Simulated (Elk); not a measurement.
An Elk run on NaF with settings drawn from a wide range, so not all are converged; totals and levels move with the basis, and no second program has checked them. Method: DFT, PBEsol, all-electron APW+lo, Dirac cores, scalar-relativistic bands (Elk 11.2.3 with local patches). Elk's input is in atomic units.

Command: `OMP_NUM_THREADS=1 elk` The run took 17 s on 1 thread of Intel(R) Xeon(R) Platinum 8259CL CPU @ 2.50GHz (Skylake/Cascade Lake) (shared host), peak memory 0.06 GiB.

```
tasks
  0
  110
  115
  195

xctype
  22

rgkmax
  5.5

gmaxvr
  10

lmaxapw
  10

lmaxo
  8

lmaxi
  2

nrmtscf
  1.5

nempty
  6

epspot
  1e-05

epsengy
  0.0001

maxscl
  100

swidth
  0.008

stype
  1

lradstp
  4

mixtype
  3

hmaxvr
  6

tforce
  .true.

sppath
  './'

avec
  0.00000000000 4.35473979899 4.35473979899
  4.35473979899 0.00000000000 4.35473979899
  4.35473979899 4.35473979899 0.00000000000

atoms
  2
  'Na.in'
  1
  0.000000000000 0.000000000000 0.000000000000   0.000 0.000 0.000
  'F.in'
  1
  0.500000000000 0.500000000000 0.500000000000   0.000 0.000 0.000

ngridk
  12 12 12
```

Muffin-tin radii in the species files: F 1.91, Na 2.11 bohr.

The cell comes from COD entry 9007458, which wasn't checked; take it as a given geometry. The listed cell was then made from it by scaling, straining or moving an atom.

Problem. What does the run give?

Solution. It converged; total energy -261.7378 Ha, charge error 0.0000 e; sphere charges Na1 10.04, F2 8.86 e; gap 6.35 eV; Na1 core levels 1s 1020.8 eV below the valence-band top; 14 SCF iterations.
```
Warning(rhonorm): total charge density incorrect for s.c. loop 1
 Calculated :    19.97128679
 Required   :    20.00000000
```
